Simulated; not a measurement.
**AlNi under changes of volume**

One of the cells (11.956 Å³/atom); the others are scaled copies at fixed shape and fractional positions:

```
Ni Al
1.0
     2.88100    0.00000    0.00000
     0.00000    2.88100    0.00000
     0.00000    0.00000    2.88100
Ni Al
1 1
Direct
  0.50000 0.50000 0.50000
  0.00000 0.00000 0.00000
```

```yaml
Program: an electronic-structure code
Functional: r2SCAN
Potentials_or_basis: all-electron LAPW, scalar-relativistic
Cutoff: 255 eV (chosen from the basis error)
Basis_error_allowed: 0.001 eV/atom
k_mesh: 9 × 9 × 9
Occupations: fermi-dirac, width 0.05 eV
Spin: collinear spin, ferromagnetic start
Starting_moments: "[1.0, 0.0] μB"
```

| volume (Å³/atom) | energy over the lowest point (meV/atom) | pressure (GPa) |
| --- | --- | --- |
| 11.239 | 12.45 | 8.4 |
| 11.478 | ? | ? |
| 11.717 | 0.00 | 0.3 |
| 11.956 | 2.21 | -3.1 |
| 12.196 | 9.28 | -6.2 |
| 12.435 | 20.71 | -9.0 |
| 12.674 | 36.07 | -11.5 |

Question: What does the run at 11.478 Å³/atom give?

Answer: Energy over the lowest point 3.21 meV/atom; pressure 4.1 GPa.

Worked out: A Birch-Murnaghan fit of order 3 (a polynomial in V^(-2/3)) to the other rows has its minimum at 11.74 Å³/atom with B0 = V·E''(V) = 176 GPa and B' = 4.2. It gives 3.22 meV/atom at 11.478 Å³/atom, against the run's 3.21, and -dE/dV = 4.1 GPa, against 4.1.

Energies are extrapolated to zero smearing.

Caveats: the starting moments weren't kept.

Run times: 7 timed runs behind this (r2SCAN single point; inputs of 2 atoms) took 19 to 20 s of wall time each (median 19 s), on 2 threads of Arm Neoverse V1. Launch command: `dft run input.yaml --threads 2 --pin off --max-ram 6144MiB --backend cpu --events-out ev --progress --plain --runs-dir out`. The hosts were shared with other jobs. The program was a development build.
